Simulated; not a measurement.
## Al$_{2}$O$_{3}$: how the plane-wave cutoff moves the results

Level of theory: DFT PBEsol, scalar-relativistic, plane waves, PAW.

```yaml
crystal:
  lattice:
    - [4.83556, -2.75217, 0.00000]
    - [4.83556, 2.75217, 0.00000]
    - [0.00000, 0.00000, 4.92453]
  atoms:
    - { symbol: Al, position: [0.99233, 0.67136, 0.93177] }
    - { symbol: Al, position: [0.32864, 0.00767, 0.93177] }
    - { symbol: Al, position: [0.67136, 0.99233, 0.43177] }
    - { symbol: Al, position: [0.00767, 0.32864, 0.43177] }
    - { symbol: O, position: [0.78090, 0.21910, 0.48915] }
    - { symbol: O, position: [0.89894, 0.65884, 0.58752] }
    - { symbol: O, position: [0.34116, 0.10106, 0.58752] }
    - { symbol: O, position: [0.65884, 0.89894, 0.08752] }
    - { symbol: O, position: [0.10106, 0.34116, 0.08752] }
    - { symbol: O, position: [0.21910, 0.78090, 0.98915] }
```

- Γ-centred k-mesh: 6×6×6
- occupation rule: Gaussian smearing, 0.02 eV
- spin treatment: unpolarised
- valence charge of the PAW sets: Al 3, O 6

The atoms are held and the plane-wave cutoff is swept. Energies are extrapolated to zero smearing and count from the reference run, 850 eV. The cell isn't necessarily relaxed at this level. Pressure is positive in compression and holds a correction for the finite cutoff (Pulay stress).

Times are rough; the reference took 46 s on 2 threads of Arm Neoverse N1, on a shared host, peak memory 0.8 GiB.

```
cutoff (eV)  ΔE (meV/atom) P (GPa) largest change of a force component (eV/Å) gap on mesh (eV) plane waves at Γ  wall time (s)
        150          12217   -10.60                                       0.436             2.644               565            6.4
        200           4152    12.37                                       0.731             3.740               839            8.8
        250           1174     3.95                                       0.133             4.084              1187             11
        300            289     2.41                                       0.058             4.195              1531             13
        350           58.2     1.81                                       0.016             4.232              1993             16
        380           20.1     1.76                                       0.003             4.236              2193             18
        420           4.16     1.80                                       0.002             4.239              2557             28
        460           1.06     1.82                                       0.000             4.240              2917             24
        520           0.72     1.83                                       0.000             4.240              3517             24
        600           0.40     1.82                                       0.000             4.240              4375             28
        700           0.27     1.81                                       0.000             4.240              5483             37
        850           0.00     1.81                                       0.000             4.240              7373             46
```

This form isn't the usual stable structure of the compound.